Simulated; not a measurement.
The following input was run with an electronic-structure code.

```yaml
crystal:
  lattice:
    - [4.634017765, 0.0, 0.0]
    - [-2.3170088825, 4.013177106, 0.0]
    - [0.0, 0.0, 24.4591491526]
  atoms:
    - { symbol: Sn, position: [0.0, 0.0, 0.3066337244] }
    - { symbol: Pt, position: [0.6666666667, 0.3333333333, 0.3453069795] }
    - { symbol: Sn, position: [0.3333333333, 0.6666666667, 0.3839802346] }
    - { symbol: Sn, position: [0.6666666667, 0.3333333333, 0.4613267449] }
    - { symbol: Pt, position: [0.3333333333, 0.6666666667, 0.5] }
    - { symbol: Sn, position: [0.0, 0.0, 0.5386732551] }
    - { symbol: Sn, position: [0.3333333333, 0.6666666667, 0.6160197654] }
    - { symbol: Pt, position: [0.0, 0.0, 0.6546930205] }
    - { symbol: Sn, position: [0.6666666667, 0.3333333333, 0.6933662756] }
basis:
  ecutwfc: 420
kpoints:
  mp_grid: { grid: [9, 9, 1] }
hamiltonian:
  xc: pbe
scf:
  occupations: { method: gaussian, width: 0.1 }
output:
  forces: true
  eigenvalues: true
  write_density: true
  write_potential: true
  elf: true
  volumetric_format: npy
efield:
  axis: 3
  dipole_correction: true
  ramp_width: 0.04
```

Command:
```bash
dft run input.yaml --threads 4 --pin off --max-ram 10240MiB --backend cpu --events-out ev --progress --plain --runs-dir out
```

These are results of DFT PBE, scalar-relativistic, plane waves, PAW, not measurements.

From the run's log, abridged (final results; tables in files aren't shown):

```
SCF 1 converged in 7 iterations: F = -73717.105660 eV  dr2 = 5.13e-8
WARN: The output density's exchange-correlation potential varies sharply where the density is thin. Do not read a vacuum level from v_tot or v_xc, or from such a field of the output density. On a cell that repeats whose density bears no net charge and no dipole along the vacuum's axis use v_es (v_loc + v_h of the components); under efield.dipole_correction with no amplitude use v_es + v_field, which holds any external_charges[].barrier, or the levels of the report's work_function block, which leave it out; under a non-zero efield.amplitude the vacuum is tilted and has no level; on a cell that repeats and bears such a dipole with no correction it is tilted too, and efield.dipole_correction wi ...
SCF converged after 7 iterations
Free energy (F): -73717.105660 eV
Harris-Foulkes:  -73717.105660 eV  (|F-HF|=7.93e-9)
Internal energy: -73717.079751 eV  (E = F + TS)
E sigma→0 (E₀):  -73717.092705 eV
Entropy (-TS):   -0.025909 eV (-2.879 meV/atom)
Fermi energy:    3.990273 eV
Dipole field:    D = -0.000001 V/Å  (p = -0.000002 e·Å, saw-weighted, corrected)
Work function:   Φ+ = 4.1096 eV   Φ− = 4.1096 eV
Levels:          The Fermi level and band energies are counted from a zero that moves with the ramp; work functions are not
--- Per-component energies (eV) ---
  E_band       = -2506.068278
  E_kinetic    = 3030.772630
  E_local      = -124671.401034  (includes V_loc(G=0)·N_el)
  E_nonlocal   = 405.198264
  E_hartree    = 61609.532402
  E_xc         = -3077.744743
  E_vxc        = -1481.076578  (∫ρ·V_xc dr)
  E_paw        = -53186.571192  (= ΣΔE_a)
  E_vpaw       = -3008.584161  (= ΣTr[D̂ρ^β])
  E_aug_tail   = 0.000560  (compensation charges beyond the density's cutoff)
  E_efield     = 0.000000  (sawtooth field / dipole correction)
  E_vefield    = 0.000000  (∫n·V_field dr)
  E_ewald      = 42173.133363
  E_smearing   = -0.025909  (= −TS)
--- Forces (eV/Å), atoms counted from 1 ---
  atom   1  Sn     0.00000000     0.00000000    -0.03868019
  atom   2  Pt     0.00000000     0.00000000     0.55033790
  atom   3  Sn     0.00000000     0.00000000    -0.31701162
  atom   4  Sn     0.00000000     0.00000000    -0.16503088
  atom   5  Pt     0.00000000     0.00000000    -0.00000197
  atom   6  Sn     0.00000000     0.00000000     0.16502852
  atom   7  Sn     0.00000000     0.00000000     0.31701620
  atom   8  Pt     0.00000000     0.00000000    -0.55033877
  atom   9  Sn     0.00000000     0.00000000     0.03868210
--- Band table (eV; the first three rows of 12) ---
  k-point 0: bands = ["-94.7746", "-94.3701", "-94.3701", "-49.0157", "-48.9999", "-48.9999", "-48.6358", "-48.6358", "-48.6358", "-48.6358", "-48.5308", "-48.5308", "-17.8335", "-17.8335", "-17.7810", "-17.7664", "-17.7664", "-17.7281", "-17.7122", "-17.7122", "-17.7119", "-17.7119", "-17.5983", "-17.5952", "-17.5928", "-17.5928", "-17.5879", "-17.5879", "-17.5860", "-17.5860", "-17.5636", "-17.5636", "-17.4296", "-17.4294", "-17.3905", "-17.3905", "-17.3899", "-17.3899", "-17.3199", "-17.3199", "-17.3196", "-17.3196", "-6.9870", "-6.1566", "-5.2970", "-3.3302", "-2.1074", "-0.7721", "-0.7721", "-0.3962", "-0.3306", "-0.3306", "-0.2954", "-0.2954", "0.1882", "0.5978", "0.5978", "0.9319", "1 ...
  k-point 1: bands = ["-94.7746", "-94.3701", "-94.3701", "-49.0157", "-49.0000", "-48.9999", "-48.6358", "-48.6358", "-48.6358", "-48.6358", "-48.5308", "-48.5308", "-17.8324", "-17.8275", "-17.7798", "-17.7684", "-17.7639", "-17.7270", "-17.7123", "-17.7119", "-17.7113", "-17.7112", "-17.5986", "-17.5948", "-17.5928", "-17.5925", "-17.5887", "-17.5878", "-17.5871", "-17.5863", "-17.5669", "-17.5635", "-17.4295", "-17.4293", "-17.3923", "-17.3918", "-17.3908", "-17.3902", "-17.3212", "-17.3211", "-17.3197", "-17.3195", "-6.8638", "-6.0349", "-5.1691", "-3.3083", "-2.1897", "-1.3244", "-0.7238", "-0.5008", "-0.4221", "-0.2803", "-0.2178", "0.1502", "0.3355", "0.5455", "0.5650", "0.8456", "1. ...
  k-point 2: bands = ["-94.7746", "-94.3701", "-94.3701", "-49.0157", "-49.0001", "-48.9999", "-48.6359", "-48.6359", "-48.6358", "-48.6358", "-48.5308", "-48.5308", "-17.8295", "-17.8108", "-17.7794", "-17.7688", "-17.7570", "-17.7256", "-17.7139", "-17.7111", "-17.7104", "-17.7094", "-17.5993", "-17.5939", "-17.5935", "-17.5923", "-17.5902", "-17.5896", "-17.5872", "-17.5867", "-17.5754", "-17.5633", "-17.4293", "-17.4291", "-17.3972", "-17.3969", "-17.3917", "-17.3911", "-17.3246", "-17.3245", "-17.3193", "-17.3191", "-6.5002", "-5.6794", "-4.7989", "-3.2805", "-2.4677", "-2.0521", "-0.6812", "-0.5903", "-0.4678", "-0.1356", "-0.0116", "0.0289", "0.4551", "0.5100", "0.5844", "0.6696", "0. ...
```

The run converged.

Time: 54 s on 4 threads of Intel(R) Xeon(R) Processor @ 2.50GHz (Skylake/Cascade Lake) (shared host), peak memory 1.2 GiB.

Spin-orbit coupling is left out, which matters for the bands of heavy elements.
